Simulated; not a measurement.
# NiCl$_{2}$, one cell by several methods

```
CELL_PARAMETERS angstrom
3.04036 -1.77176 0.00000
3.04036 1.77176 0.00000
-2.03642 0.00000 5.78186
ATOMIC_POSITIONS crystal
Ni 0.00000 0.00000 0.00000
Cl 0.25000 0.25000 0.75000
Cl 0.75000 0.75000 0.25000
```

Atom numbers follow the list: Ni1, Cl2, Cl3.

Conventional cell: a = 6.081 Å, b = 3.544 Å, c = 6.130 Å, α = 90.00°, β = 109.40°, γ = 90.00°. Ni (atom 1) is surrounded by 6 Cl at 2.49 to 2.50 Å. Cl (atom 2) is surrounded by 3 Ni at 2.49 to 2.50 Å.

The geometry is COD entry 5910127, unchecked; take it as a test cell.

Semilocal functionals without U often leave such compounds metallic or with too small a gap, and the real magnetic order may differ.

Other magnetic orders may lie lower; this is the state that the run reached.

All numbers are computed: DFT, PBE, PAW with the program's default frozen-core files, scalar-relativistic; DFT, PBE, all-electron PAW with datasets made for the crystal, scalar-relativistic; DFT, PBE, all-electron LAPW, scalar-relativistic.

For PAW: a Γ-centred 12×12×7 k mesh, Fermi–Dirac smearing of 0.08 eV, cutoff 420 eV, spin-polarised from start moments Ni1 1.5 μB. The crystal-made all-electron datasets (AE datasets) take a cutoff of 260 eV at this cell. LAPW targets a basis error of 1 meV/atom. The runs share mesh, smearing and spin set-up. Plane-wave (PAW) pressures include the program's estimate of the Pulay term.

Stress and pressure are positive in compression.

Levels count from the top of the valence band.

```tsv
quantity	PAW	AE datasets	LAPW
pressure (GPa)	-4.37	-4.34	-4.34
stress xx (GPa)	-3.48	-3.46	-3.45
stress yy (GPa)	-3.99	-3.97	-3.96
stress zz (GPa)	-5.64	-5.60	-5.60
stress xz (GPa)	0.08	0.07	0.07
force on Cl2, z (eV/Å)	1.177	1.173	1.173
band gap (eV)	?	1.132	1.132
moment of the cell (μB)	2.000	2.000	2.000
highest filled spin-up level at D2 (eV)	?	-0.501	-0.501
lowest empty spin-up level at D2 (eV)	5.746	5.757	5.757
highest filled spin-up level at A (eV)	0.000	0.000	0.000
lowest empty spin-up level at A (eV)	5.524	5.539	5.538
highest filled spin-up level at Γ (eV)	-0.106	-0.107	-0.107
lowest empty spin-up level at Γ (eV)	4.246	4.260	4.260
```

Q: Fill in "PAW" for the row "highest filled spin-up level at D2 (eV)".

A: -0.495.

Q: Fill in "PAW" for the row "band gap (eV)".

A: 1.101.

Cost: 3 timed runs behind this (inputs of 3 atoms) took 1.9 to 4.9 min of wall time each, on one thread of Arm Neoverse V1. Launch command: `dft run input.yaml --threads 1 --pin off --max-ram 6144MiB --backend cpu --events-out ev --progress --plain --runs-dir out`. The hosts were shared with other jobs. The program was a development build.
